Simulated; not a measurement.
This script drives the Python package of the program (0.2.0).

`run_phonons.py`:
```python
# -*- coding: utf-8 -*-
"""Lattice dynamics of AgPt in a supercell."""

from pathlib import Path

import dft
import numpy as np
from pymatgen.core import Lattice, Structure
from pymatgen.io.ase import AseAtomsAdaptor

pmg_structure = Structure(
    Lattice([(2.78304681, 0.0, 0.0), (-1.3915234, 2.41018923, 0.0), (0.0, 0.0, 4.79510668)]),
    ["Ag", "Pt"],
    [
        (0.0, 0.0, 0.5),
        (2 / 3, 1 / 3, 0.0),
    ],
)
cell = dft.Crystal.from_ase(AseAtomsAdaptor.get_atoms(pmg_structure))

# the k mesh has to be a multiple of the supercell
model = (
    cell.calculation()
    .functional(dft.Functional.PBESOL)
    .occupations("methfessel_paxton", width=0.3)
    .scf(max_iterations=150)
    .kpoints(12, 12, 6)
    .phonons("fd", supercell=2, amplitude=0.02, temperatures=(100, 900, 200))
)
result = model.run(runs_dir="phonon_runs")
folder = Path(result.output_folder) / "results"
ph = result.phonons

for mode, w in enumerate(ph.gamma_omega_inv_cm, start=1):
    print(f"Gamma mode {mode:2d}: {w:8.1f} 1/cm  {w / 33.35641:7.3f} THz")
print(f"{ph.n_members} displaced supercells, sum-rule residual {ph.asr_residual_pre_ev_ang2:.1e} eV/A^2")
sums = ph.harmonic_sums
print(f"zero-point energy {1000 * sums.zero_point_energy_ev:.2f} meV per cell")
t, f_vib = np.asarray(sums.temperatures_k), np.asarray(sums.vibrational_free_energy_ev)
for temperature, value in zip(t, f_vib):
    print(f"T = {temperature:6.0f} K   F_vib = {1000 * value:9.2f} meV per cell")
```

It is started by `python run_phonons.py`. How long does it take on 1 thread of Arm Neoverse N1 (shared host), and how much memory does it need?

It took about 17 min, with a peak of 2 GiB, for 1 run of the engine.

```console
$ python run_phonons.py
DeckWarning: basis.ecutwfc = 420 eV, auto-derived from the records' recommended cutoffs: set by Ag (normal level)
Gamma mode  1:      0.0 1/cm    0.000 THz
Gamma mode  2:      0.0 1/cm    0.000 THz
Gamma mode  3:      0.0 1/cm    0.000 THz
Gamma mode  4:     59.1 1/cm    1.771 THz
Gamma mode  5:     59.1 1/cm    1.771 THz
Gamma mode  6:    172.1 1/cm    5.161 THz
2 displaced supercells, sum-rule residual 1.9e-04 eV/A^2
zero-point energy 44.17 meV per cell
T =    100 K   F_vib =     31.38 meV per cell
T =    300 K   F_vib =    -94.03 meV per cell
T =    500 K   F_vib =   -291.21 meV per cell
T =    700 K   F_vib =   -530.42 meV per cell
T =    900 K   F_vib =   -799.41 meV per cell
```
(Warnings from the package without file and line.)

Caveats:
- These settings explore the input space; cutoff and mesh may be short of convergence.
- The cell isn't relaxed first, so the values belong to this volume.
- For a metal this k-point mesh is coarse: on a finer one energies can move by several to tens of meV an atom and pressures by half a GPa or more, differences at one mesh by less.
- A negative frequency stands for an imaginary mode.
- Spin-orbit coupling, which matters for elements this heavy, is left out.
- This cell is a computed structure, which may not be the phase found in nature.
- The structure is taken as given and the supercell is small; imaginary modes can come from an unrelaxed or unstable start. Phonons of metals also depend on mesh and smearing.

(A comment or docstring line of the script was reworded after the run, the code is as it ran; lines on the test bed's own set-up are left out of the output.)
